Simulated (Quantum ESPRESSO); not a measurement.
Runs of Quantum ESPRESSO 7.5 on Cu3Pd. Symmetry: Pm-3m, No. 221, cubic system. The conventional cell has a = 3.690 Å, b = 3.690 Å, c = 3.690 Å, α = 90.00°, β = 90.00°, γ = 90.00°. Pd (site symmetry m-3m) is surrounded by 12 Cu at 2.61 Å. Cu (site symmetry 4/mmm) is surrounded by 4 Pd at 2.61 Å and 8 Cu at 2.61 Å. 

```tsv
task	level	potentials or basis	cell	k mesh	cutoff (eV)	symmetry	SCF threshold	form of the LDA correlation	mesh quality	gap on the mesh (eV)	pressure (GPa)	V0 of scaled cells (Å³/atom)	B0 (GPa)
equation of state	r2SCAN	SG15 PBE 1.2	as given	3 × 3 × 3	1197	off	1e-08 Ry	-	coarse	-	-	12.43	165
band structure	PBEsol	GBRV 1.5 PBEsol	as given	7 × 7 × 7	762	-	8e-10 Ry	-	not flagged	none	-4.5	-	-
single point	PBEsol	GBRV 1.5 PBEsol	as given	7 × 7 × 7	762	-	8e-10 Ry	-	not flagged	none	-4.5	-	-
equation of state	PBEsol	GBRV 1.5 PBEsol	as given	7 × 7 × 7	762	-	8e-10 Ry	-	not flagged	-	-	12.26	(a)
single point	PBEsol	GBRV 1.5 PBEsol	atoms moved at random, drawn with an rms of 0.05 Å	7 × 7 × 7	762	-	8e-10 Ry	-	not flagged	none	-4.0	-	-
```

Alike in all rows: no spin polarisation; smearing fermi-dirac 0.05 eV.

Problem. Estimate the missing entries.

Solution. (a) 177.

Caveats: some runs use coarse meshes; the potentials were made for another functional, which shifts forces and pressure (some runs).

A k mesh can miss the band edges, and the runs leave out spin-orbit coupling on Pd.

A gap of «none» marks a metal or a gap under the smearing width.

Wall-clock times with 4 atoms in the input: PBEsol band structure, 2.1 min; PBEsol single point (2 runs), 63 s to 4 min each; PBEsol equation of state, 6.5 min; r2SCAN equation of state, 16 min. They ran on 2 MPI ranks of AMD EPYC (Zen 3). Launch command of the longest: `OMP_NUM_THREADS=1 mpirun -n 2 pw.x -nk 2 -in pw.in > pw.out`. This isn't a like-for-like benchmark. The hosts were shared, so the times are rough.
